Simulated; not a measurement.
Relaxation of RbAu

These are results of an electronic-structure code, DFT PBE, scalar-relativistic, plane waves, PAW, not measurements. Run with 420 eV cutoff, 14×14×14 k-mesh, Gaussian smearing of 0.10 eV, no spin polarisation.

What was changed: relaxed at 90 GPa.

Spin–orbit coupling is left out, which can shift energies with elements as heavy as these.

Other phases may be more stable at this pressure.

Input:

```yaml
crystal:
  lattice:
    - [3.2332113404, 0.0, 0.0]
    - [0.0, 3.2332113404, 0.0]
    - [0.0, 0.0, 3.2332113404]
  atoms:
    - { symbol: Rb, position: [0.5, 0.5, 0.5] }
    - { symbol: Au, position: [0.0, 0.0, 0.0] }
basis:
  ecutwfc: 420
kpoints:
  mp_grid: { grid: [14, 14, 14] }
hamiltonian:
  xc: pbe
scf:
  occupations: { method: gaussian, width: 0.1 }
output:
  forces: true
  stress: true
  eigenvalues: true
relax:
  adjacent_minimum: "off"
  f_tol: 0.008
  max_steps: 50
  cell: { stress_tol: 0.08, p_target: 90.0 }
```

F is the free energy. Steps run on the plane waves of an earlier cell, but the last one, and at times one on the way, on a freshly chosen basis, so a repeated geometry can differ a little in energy. The relaxation lowers the enthalpy F + PV at the target pressure, so F itself can rise.

At step 2 F + PV rises: a step can overshoot before the optimiser corrects it.

Steps:

```csv
step,F − F(1) (eV),largest force component (eV/Å),V (Å³/atom),P (GPa)
1,0.0000,0.000,16.899,68.61
2,2.6943,0.000,14.546,120.84
3,1.0167,0.000,15.850,87.55
4,1.1418,0.000,15.737,89.97
5,1.1423,0.000,15.737,89.97
```

Relaxed structure:

```yaml
crystal:
  lattice:
    - [3.15729, 0.00000, 0.00000]
    - [0.00000, 3.15729, 0.00000]
    - [0.00000, 0.00000, 3.15729]
  atoms:
    - { symbol: Rb, position: [0.50000, 0.50000, 0.50000] }
    - { symbol: Au, position: [0.00000, 0.00000, 0.00000] }
```

It takes space group Pm-3m (No. 221, cubic). Conventional cell: a = 3.157 Å, b = 3.157 Å, c = 3.157 Å, α = 90.00°, β = 90.00°, γ = 90.00°. Rb (site symmetry m-3m) has 8 Au at 2.73 Å as nearest neighbours. Au (site symmetry m-3m) has 8 Rb at 2.73 Å as nearest neighbours.

The run converged. The run took about 14 core-seconds.